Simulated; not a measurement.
## Bands of CaFe$_{2}$P$_{2}$

```xyz
5
Lattice="-1.9275 1.9275 4.9925 1.9275 -1.9275 4.9925 1.9275 1.9275 -4.9925" Properties=species:S:1:pos:R:3 pbc="T T T"
Ca    0.0000    0.0000    0.0000
Fe    0.0000    1.9275    2.4962
Fe    1.9275    0.0000    2.4962
P     0.0000    0.0000    3.6375
P     0.0000    0.0000    6.3475
```

Atoms are numbered in the order listed.

The conventional cell has a = 3.855 Å, b = 3.855 Å, c = 9.985 Å, α = 90.00°, β = 90.00°, γ = 90.00°. Ca (atom 1) is surrounded by 8 P at 3.04 Å and 8 Fe at 3.15 Å. Around Fe (atom 2) lie 4 P at 2.24 Å. P (atom 4) is surrounded by 4 Fe at 2.24 Å.

The geometry is COD entry 7221157, unchecked; take it as a test cell.

The calculation used an electronic-structure code, DFT, PBE, all-electron LAPW, scalar-relativistic.

The runs use a Γ-centred 9×9×11 k mesh, Fermi–Dirac smearing of 0.05 eV, basis error target 1 meV/atom, spin-polarised from start moments Fe2 3, Fe3 3 μB (the moments died away, and the run ended non-magnetic); this mesh doesn't keep the crystal's whole symmetry, which leaves small spurious terms.

Points in fractions of the reciprocal vectors of this cell: Γ (0, 0, 0), X (0, 0, 0.5), P (0.25, 0.25, 0.25), N (0, 0.5, 0), M (0.5, 0.5, -0.5), S (0.287, 0.713, -0.287), S0 (-0.287, 0.287, 0.287). The path joins them by straight lines in the order Γ–X–P–N–Γ–M–S–S0–Γ; legs that retrace an earlier one aren't tabulated. Energies are in eV from the Fermi level.

(1) Metal or insulator at this level of theory?

(2) Tabulate bands 34 to 41, counted from the lowest band of the run, along the path.

Answers

(1) No gap opens: metallic or semimetallic.

(2) 
| k (1/Å) | point | band 34 | band 35 | band 36 | band 37 | band 38 | band 39 | band 40 | band 41 |
| --- | --- | --- | --- | --- | --- | --- | --- | --- | --- |
| 0.00 | Γ | -0.79 | -0.78 | -0.28 | -0.15 | -0.15 | 0.63 | 0.81 | 2.05 |
| 0.29 |  | -0.86 | -0.83 | -0.48 | -0.36 | -0.35 | 0.42 | 0.79 | 1.36 |
| 0.58 |  | -1.16 | -1.10 | -0.78 | -0.76 | -0.57 | -0.02 | 0.91 | 0.95 |
| 0.86 |  | -1.67 | -1.47 | -0.93 | -0.91 | -0.53 | -0.34 | 0.86 | 0.94 |
| 1.15 | X | -1.92 | -1.63 | -0.90 | -0.71 | -0.50 | -0.48 | 0.51 | 0.80 |
| 1.23 |  | -1.91 | -1.64 | -0.89 | -0.72 | -0.50 | -0.48 | 0.50 | 0.81 |
| 1.31 |  | -1.87 | -1.67 | -0.88 | -0.74 | -0.50 | -0.49 | 0.50 | 0.83 |
| 1.39 |  | -1.82 | -1.71 | -0.85 | -0.77 | -0.50 | -0.49 | 0.50 | 0.85 |
| 1.47 | P | -1.77 | -1.77 | -0.81 | -0.81 | -0.49 | -0.49 | 0.49 | 0.88 |
| 1.67 |  | -1.81 | -1.67 | -0.92 | -0.82 | -0.45 | -0.33 | 0.70 | 0.93 |
| 1.87 |  | -1.86 | -1.39 | -0.97 | -0.92 | -0.46 | 0.05 | 1.00 | 1.13 |
| 2.08 |  | -1.71 | -1.15 | -1.11 | -1.05 | -0.51 | 0.49 | 1.43 | 1.57 |
| 2.28 | N | -1.46 | -1.35 | -1.34 | -0.89 | -0.54 | 0.78 | 1.48 | 1.66 |
| 2.50 |  | -1.30 | -1.07 | -1.04 | -0.84 | -0.49 | 0.80 | 0.86 | 1.95 |
| 2.72 |  | -1.09 | -0.77 | -0.68 | -0.61 | -0.36 | 0.48 | 0.93 | 1.62 |
| 2.94 |  | -0.88 | -0.78 | -0.39 | -0.28 | -0.22 | 0.62 | 0.75 | 1.84 |
| 3.16 | Γ | -0.79 | -0.78 | -0.28 | -0.15 | -0.15 | 0.63 | 0.81 | 2.05 |
| 3.31 |  | -0.95 | -0.74 | -0.26 | -0.13 | -0.13 | 0.63 | 1.03 | 2.18 |
| 3.47 |  | -1.23 | -0.57 | -0.24 | -0.07 | -0.07 | 0.63 | 1.48 | 2.52 |
| 3.63 |  | -1.45 | -0.24 | -0.24 | -0.02 | -0.02 | 0.63 | 1.87 | 2.23 |
| 3.78 | M | -1.52 | -0.23 | 0.01 | 0.01 | 0.05 | 0.63 | 1.57 | 2.02 |
| 3.96 |  | -1.42 | -0.53 | -0.32 | -0.10 | 0.55 | 0.69 | 1.50 | 2.18 |
| 4.13 |  | -1.34 | -0.87 | -0.55 | -0.37 | 0.77 | 0.84 | 1.22 | 2.46 |
| 4.30 |  | -1.46 | -1.00 | -0.88 | -0.75 | 0.75 | 0.79 | 0.80 | 2.50 |
| 4.48 | S | -1.51 | -1.18 | -1.15 | -1.13 | 0.25 | 0.55 | 0.80 | 2.48 |
| 4.65 |  | -1.45 | -1.34 | -1.24 | -1.06 | -0.23 | 0.80 | 0.96 | 2.22 |
| 4.82 |  | -1.46 | -1.35 | -1.34 | -0.89 | -0.54 | 0.78 | 1.48 | 1.66 |
| 4.98 |  | -1.45 | -1.34 | -1.24 | -1.06 | -0.23 | 0.80 | 0.96 | 2.22 |
| 5.15 | S0 | -1.51 | -1.18 | -1.15 | -1.13 | 0.25 | 0.55 | 0.80 | 2.48 |
| 5.39 |  | -1.30 | -1.27 | -1.17 | -1.14 | -0.23 | 0.32 | 0.93 | 1.75 |
| 5.62 |  | -0.97 | -0.96 | -0.81 | -0.75 | -0.38 | 0.25 | 1.16 | 1.25 |
| 5.86 |  | -0.85 | -0.81 | -0.43 | -0.33 | -0.25 | 0.50 | 0.78 | 1.74 |
| 6.09 | Γ | -0.79 | -0.78 | -0.28 | -0.15 | -0.15 | 0.63 | 0.81 | 2.05 |

Timing: the run behind this (5 atoms in its input) took 4.6 min of wall time on 2 threads (processor not recorded). The program was a development build.
